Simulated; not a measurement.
**TiB2: the effect of functional**

TiB2:

```
CELL_PARAMETERS angstrom
3.08861 0.00000 0.00000
-1.54431 2.67482 0.00000
0.00000 0.00000 3.29172
ATOMIC_POSITIONS crystal
Ti 0.00000 0.00000 0.00000
B 0.66667 0.33333 0.50000
B 0.33333 0.66667 0.50000
```

The cell isn't the ideal one: volume scaled by 1.06.

Alike in all runs:

| Property | Result |
| --- | --- |
| Program | unnamed code |
| Task | single point |
| Potentials or basis | all-electron LAPW, scalar-relativistic |
| Basis error allowed | 0.002 eV/atom |
| k mesh | 10 × 10 × 8 |
| Occupations | fermi-dirac, width 0.05 eV |
| Spin | no spin polarisation |

| functional | cutoff | pressure (GPa) |
| --- | --- | --- |
| LDA | 274 eV (chosen from the basis error) | -23.5 |
| PBEsol | 270 eV (chosen from the basis error) | ? |
| r2SCAN | 270 eV (chosen from the basis error) | -14.6 |

**Question.** What does the run with functional PBEsol give?

**Answer.** Pressure -17.9 GPa.

Wall times with 3 atoms in the input: LDA single point, 3.6 s; PBEsol single point, 3.6 s; r2SCAN single point, 4.6 s. They ran on 2 threads of Intel Xeon Platinum 8375C (Ice Lake). Each time covers all that its run computed. The hosts were shared with other jobs. The program was a development build.
